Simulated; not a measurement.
A run of the program is set up as follows.

The input input.yaml:

```yaml
crystal:
  lattice:
    - [-2.05715, 2.05715, 3.383]
    - [2.05715, -2.05715, 3.383]
    - [2.05715, 2.05715, -3.383]
  atoms:
    - { symbol: Sr, position: [0.0, 0.0, 0.0] }
    - { symbol: C, position: [0.588, 0.588, 0.0] }
    - { symbol: C, position: [0.412, 0.412, 0.0] }
hamiltonian:
  xc: pbe
  pseudopotentials: { kind: paw }
kpoints:
  mp_grid: { grid: [9, 9, 9] }
scf:
  occupations: { method: fermi_dirac, width: 0.05 }
output:
  forces: true
  stress: true
  eigenvalues: true
  write_density: true
  write_potential: true
  elf: true
  volumetric_format: npy
```

Potentials or basis: built-in PAW.

The run is started by

```bash
$ dft run input.yaml --threads 2 --pin off --max-ram 5120MiB --backend cpu --events-out ev --progress --plain --runs-dir out
```

Predict the band gap on the k mesh.

1.97 eV, indirect (least direct gap 2.72 eV).

What does it give for the pressure?

7.0 GPa.

What does it give for the largest force?

6.554 eV/Å.

Stress tensor (GPa, compression positive):
```
-0.08  0.00  0.00
 0.00 -0.08  0.00
 0.00  0.00 21.30
```

Caveat: odd divisions of the mesh miss points on the zone boundary, where band edges often lie, so the gap on the mesh can be too wide; forces of over 1 eV/Å show positions far from the minimum, so gaps and moduli don't describe the material at rest. As with any semilocal functional, this PBE gap is likely too small.

Cost: the PBE single point behind this (3 atoms in its input) took 1.9 s of wall time on 2 threads of Arm Neoverse V2, with a peak memory of 0.34 GiB. The host was shared, so the time is rough. The program was a development build.
